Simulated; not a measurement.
## CrAu₄

Method: PBE, scalar-relativistic; collinear spin; PAW, 420 eV, Γ-centred 8×8×4 mesh, 0.05 eV Gaussian smearing. The datasets are the program's generated set soft_2.

```yaml
crystal:
  lattice:
    - [0.00000, 6.49227, 0.00000]
    - [6.49227, 0.00000, 0.00000]
    - [6.49227, 6.49227, -4.12086]
  atoms:
    - { symbol: Au, position: [0.39677, 0.20337, 0.00000] }
    - { symbol: Au, position: [0.60323, 0.79663, 0.50000] }
    - { symbol: Au, position: [0.79663, 0.39677, 0.50000] }
    - { symbol: Au, position: [0.20337, 0.60323, 0.00000] }
    - { symbol: Cr, position: [0.00000, 0.00000, 0.00000] }
    - { symbol: Au, position: [0.39677, 0.20337, 0.50000] }
    - { symbol: Au, position: [0.60323, 0.79663, 0.00000] }
    - { symbol: Au, position: [0.79663, 0.39677, 0.00000] }
    - { symbol: Au, position: [0.20337, 0.60323, 0.50000] }
    - { symbol: Cr, position: [0.00000, 0.00000, 0.50000] }
```

The chain of runs began from a structure of the Materials Project database, expanded in volume; all values here are this work's own. Such entries can be computed or ordered models and not known phases.

Magnetic state: antiferromagnetic, site spin moments Cr 3.59, -3.59 μB.

The run above is the reference. The same cell was run again with other input settings; several of them aren't fit for production, so the rows show the settings' effect and aren't properties of the material.

```tsv
keys changed	outcome	ΔE (meV/atom)	P (GPa)	gap on the mesh (eV)	cell moment (μB)	largest force component (eV/Å)	SCF iterations	rough core-seconds	new warnings
none (reference)	converged	0.0	0.0	metal	0.00	0.001	–	–	–
scf.occupations.width: 0.05 → 0.1; basis.ecutwfc: 420 → "200 eV"	converged	9423.4	15.1	metal	0.00	0.223	12	80	anti translation declined; cutoff below recommended
hamiltonian.pseudopotentials: {"kind": "nc"}; scf.lower_state_search: "light"	converged	–	-3.6	metal	0.00	0.211	13	150	anti translation declined; cutoff below recommended
accuracy: "high"; hamiltonian.xc: "pbe" → "rpbe"; scf.eigensolver.kind: "davidson"	converged	–	4.0	metal	0.00	0.013	17	280	anti translation declined
scf.lower_state_search: "off"; scf.convergence.dr2_threshold: 1e-05	converged	0.0	0.0	metal	0.00	0.001	15	260	anti translation declined; force scf threshold loose; stress scf threshold loose
scf.mixing.algorithm: "msr1"; scf.mixing.beta: 0.5; scf.mixing.ndim: 8; scf.convergence.dr2_threshold: 1e-09	converged	0.0	0.0	metal	0.00	0.001	15	200	anti translation declined
```

ΔE is the energy with the smearing extrapolated to zero. It is left out where the change alters the Hamiltonian or the spin treatment. The varied runs start from atomic densities (corrected by the program's trained start where that serves), with the default search for lower states unless a row changes it, while the reference went on from a saved state, so a magnet may end in another state whatever the setting.

Task: What happens with these changes: basis.ecutwfc: 420 → "40.4 Ry"?

Result: outcome converged, ΔE (meV/atom) -1.4, P (GPa) 0.0, gap on the mesh (eV) metal, cell moment (μB) 0.00, largest force component (eV/Å) 0.000, SCF iterations 13, rough core-seconds 210, new warnings anti translation declined.

Task: What happens with these changes: hamiltonian.xc: "pbe" → "pbesol"; hamiltonian.dispersion: "d4"?

Result: outcome converged, P (GPa) -10.7, gap on the mesh (eV) metal, cell moment (μB) 0.00, largest force component (eV/Å) 0.007, SCF iterations 13, rough core-seconds 170, new warnings anti translation declined.

Other pseudopotential files need their own cutoff; where it is too low, pressure and moments show the cutoff and not the files.

The pair part of a dispersion correction pulls inward (a three-body part mostly pushes out), and in metals and ionic crystals with large ions it often overbinds.

Of the reference: For elements this heavy, spin–orbit coupling would shift levels and gaps; it isn't included here. The run wasn't fully tested for a lower electronic state. Site moments are of spin, integrated over atomic spheres.

Hardware used for the timed runs behind this: 4 threads of Arm Neoverse V2. The hosts were shared, and the program was a development build.
